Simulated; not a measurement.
A plane-wave DFT run (scalar-relativistic PAW potentials unless the input names others): input and command.

```yaml
crystal:
  lattice:
    - [3.1746229159, 0.0, 0.0]
    - [-1.587311458, 2.7493040926, 0.0]
    - [0.0, 0.0, 5.5526640095]
  atoms:
    - { symbol: Hf, position: [0.6666666667, 0.3333333333, 0.75] }
    - { symbol: Hf, position: [0.3333333333, 0.6666666667, 0.25] }
    - { symbol: "N", position: [0.0, 0.0, 0.0] }
    - { symbol: "N", position: [0.0, 0.0, 0.5] }
basis:
  ecutwfc: "40 Ry/bohr"
kpoints:
  mp_grid: { grid: [18, 18, 10] }
hamiltonian:
  xc: pbesol
scf:
  occupations: { method: gaussian, width: 0.15 }
  max_iter: 80
output:
  forces: true
  eigenvalues: true
  stress: true
```

```bash
dft run input.yaml --threads 2 --pin off --max-ram 5120MiB --backend cpu --events-out ev --progress --plain --runs-dir out
```

**Question.** Will this input run?

**Answer.** The program refuses it, because of a cutoff in the wrong unit (basis.ecutwfc: 420 → "40 Ry/bohr"). With the sound run's settings it is accepted.

Abridged log:
```
Error: YAML parse error: error: line 12 column 12: unknown unit factor `Ry/bohr`
  --> <input>:12:12
   |
10 |     - { symbol: "N", position: [0.0, 0.0, 0.5] }
11 | basis:
12 |   ecutwfc: "40 Ry/bohr"
   |            ^ unknown unit factor `Ry/bohr`
13 | kpoints:
14 |   mp_grid: { grid: [18, 18, 10] }
   |
```